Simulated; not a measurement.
Predict the output of the script below (the Python package of the program (0.2.0)).

The script, `dfpt.py`:
```python
from pathlib import Path

import dft
import numpy as np

vectors = np.array([
    [3.13617, 0.0, 0.0],
    [-1.56809, 2.71601, 0.0],
    [0.0, 0.0, 5.36618],
])
nbc = (
    dft.Lattice.of(vectors)
    .atom("Nb", (2 / 3, 1 / 3, 0.75))
    .atom("Nb", (1 / 3, 2 / 3, 0.25))
    .atom("C", (0.0, 0.0, 0.0))
    .atom("C", (0.0, 0.0, 0.5))
)

base = (
    nbc.calculation()
    .functional(dft.Functional.PBESOL)
    .occupations("Fermi-Dirac", width=0.15)
    .kpoints(12, 12, 6)
    .phonons("dfpt", points=[(0, 0, 0), (0.5, 0.5, 0.5), (0.5, 0.5, 0)])
)
outcome = base.run(threads=1, backend="cpu", runs_dir="runs")
ph = outcome.phonons

for q in ph.qpoints:
    thz = np.asarray(q.omega_inv_cm) / 33.35641
    print("q = ({:.2f}, {:.2f}, {:.2f})".format(*q.q_frac), np.round(thz, 2) + 0.0, "THz")
```

```console
$ python dfpt.py
DeckWarning: basis.ecutwfc = 420 eV, auto-derived from the records' recommended cutoffs: set by Nb (normal level)
q = (0.00, 0.00, 0.00) [ 0.    0.    0.    4.77  4.77  6.6  13.42 15.41 15.41 15.56 15.56 20.52] THz
q = (0.50, 0.50, 0.50) [ 4.6   4.6   5.72  5.72  7.07  7.07 15.36 15.36 16.73 16.73 17.41 17.41] THz
q = (0.50, 0.50, 0.00) [ 3.82  4.77  5.54  5.77  5.82  7.7  13.26 14.98 15.23 15.25 18.   20.11] THz
```
(Warnings from the package without file and line.)

Notes:
- The cell isn't relaxed first, so the values belong to this volume.
- The structure comes from a database of computed cells and needn't be a stable or known phase.
- The structure is taken as given; imaginary modes can come from an unrelaxed or unstable start. Phonons of metals also depend on mesh and smearing.
- Timing: 4.3 min on 1 thread of Intel(R) Xeon(R) Processor @ 2.30GHz, with other jobs on the host, peak memory 1.5 GiB.
